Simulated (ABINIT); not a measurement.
Li2O:

```xyz
3
Lattice="0.0000 2.3269 2.3269 2.3269 0.0000 2.3269 2.3269 2.3269 0.0000" Properties=species:S:1:pos:R:3 pbc="T T T"
O     0.0000    0.0000    0.0000
Li    1.1634    1.1634    1.1634
Li    3.4903    3.4903    3.4903
```

The cell comes from a database or a generator and needn't be the stable form of this composition.

Base run:

* Program: ABINIT 10.8.3 (patched build)
* Functional: PW91
* Potentials or basis: JTH PAW PBE v2.0
* Cutoff: 626 eV
* k mesh: 10 × 10 × 10
* Occupations: fermi-dirac, width 0.05 eV
* Spin: no spin polarisation

Its results: band gap on the k mesh 4.97 eV, indirect (least direct gap 5.11 eV); pressure -1.9 GPa.

Task: The run is repeated on the same cell with these changes: functional from PW91 to HCTH407. What comes out?

Result: Band gap on the k mesh 5.62 eV, indirect (least direct gap 5.71 eV); pressure 1.8 GPa.

Caveats: the PAW data sets were made with another functional, which shifts forces and pressure a little.

Wall time of the runs with 3 atoms in the input: PW91 band structure, 41 s; HCTH407 band structure, 61 s. They ran on one thread of Arm Neoverse V1. Launch command: `abinit run.abi > log 2>&1`. The times give a sense of scale, and aren't a controlled comparison. The hosts were shared with other jobs.
